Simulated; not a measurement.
SnS:

```xyz
4
Lattice="2.0740 -5.7400 0.0000 2.0740 5.7400 0.0000 0.0000 0.0000 4.1770" Properties=species:S:1:pos:R:3 pbc="T T T"
Sn    2.0740    4.3624    3.1327
Sn    2.0740   -4.3624    1.0442
S     2.0740    1.7335    3.1327
S     2.0740   -1.7335    1.0442
```

Measurements of this composition are mostly on another form, of space group No. 62.

| Property | Result |
| --- | --- |
| Program | unnamed code |
| Task | relaxation of cell and atoms |
| Functional | HSE06 |
| Potentials or basis | built-in PAW |
| Cutoff | 420 eV (not typed: the program's choice for these potentials) |
| k mesh | 4 × 4 × 4 |
| Occupations | fermi-dirac, width 0.05 eV |
| Spin | no spin polarisation |

At the start: volume 24.86 Å³/atom.

**Question.** How do energy, volume and symmetry change on relaxing?

**Answer.** It ends after 7 steps and the volume is 24.64 Å³/atom (-0.9 %); space group Cmcm (No. 63, to 0.05 Å).

Step by step:
| step | energy change (eV) | largest force (eV/Å) | volume (Å³) |
| --- | --- | --- | --- |
| 1 | 0.0000 | 0.7038 | 99.45 |
| 2 | -0.0265 | 0.5816 | 96.01 |
| 3 | -0.0991 | 0.1166 | 98.57 |
| 4 | -0.1031 | 0.0510 | 98.32 |
| 5 | -0.1042 | 0.0028 | 98.47 |
| 6 | -0.1042 | 0.0022 | 98.57 |
| 7 | -0.1042 | 0.0019 | 98.57 |

Final structure:
```
Sn S
1.0
     2.03939   -5.92033    0.00000
     2.03939    5.92033    0.00000
     0.00000    0.00000    4.08193
Sn S
2 2
Direct
  0.12887 0.87113 0.75000
  0.87113 0.12887 0.25000
  0.34490 0.65510 0.75000
  0.65510 0.34490 0.25000
```

Caveat: the plane-wave basis is chosen anew once the cell has moved, so the energies of steps on either side of that aren't comparable; the PAW data sets come from PBE, with cores solved anew for the run's functional, which leaves a small shift of forces and pressure.

Time and hardware: the HSE06 cell relaxation behind this (4 atoms in its input) took 2.3 min (wall time) on one NVIDIA H100 GPU, with 2 threads of AMD EPYC 7R13 (Zen 3). The host was shared, and the program was a development build.
